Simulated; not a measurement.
**Is this structure of Sn2Pt stable?**

Atoms and cell were relaxed at zero pressure (4.9 % in volume from the start). The relaxed cell:

```
Pt Sn
1.0
     0.00000    3.27778    3.27778
     3.27778    0.00000    3.27778
     3.27778    3.27778    0.00000
Pt Sn
1 2
Cartesian
  0.0000 0.0000 0.0000
  1.6389 1.6389 1.6389
  4.9167 4.9167 4.9167
```

Space group Fm-3m (No. 225); conventional cell a = 6.556 Å, b = 6.556 Å, c = 6.556 Å, α = 90.00°, β = 90.00°, γ = 90.00°.

Method: PBE, PAW datasets, plane waves to 420 eV, 9×9×9 Γ-centred mesh, fermi-dirac occupations of width 0.100 eV. Spin: none; no U, no spin-orbit coupling.

**Question.** What is its formation energy?

**Answer.** -0.440 eV an atom at 0 K against the elements' lowest computed crystals and the free molecules of gases, with no empirical correction.

**Question.** Does it lie on the convex hull?

**Answer.** Among the phases that we computed and relaxed alike, the lowest mixture with other formulas is 17 % Sn + 83 % Sn$_{3}$Pt$_{2}$ (shares of atoms). The cell lies 28 meV an atom below it, so this formula doesn't split. No lower structure of the same formula is in the table beyond the error of 20 meV, so it is stable at this level.

The start was: a database entry at a slightly scaled volume.

Caveats: differences under 20 meV an atom lie within the error of meshes and cutoff; no moments were allowed, so a magnetic state may lie lower; the relaxation keeps the start's symmetry, so a distorted cell may lie lower; no spin-orbit coupling, which can move compounds of heavy elements by tens of meV.

Cost: the run behind this (3 atoms in its input) took 18 s on 2 threads of Arm Neoverse V2. Command: `dft run input.yaml --threads 2 --pin off --max-ram 3584MiB --backend cpu --events-out ev --progress --plain --runs-dir out`. The host was shared with other jobs. The program was a development build.
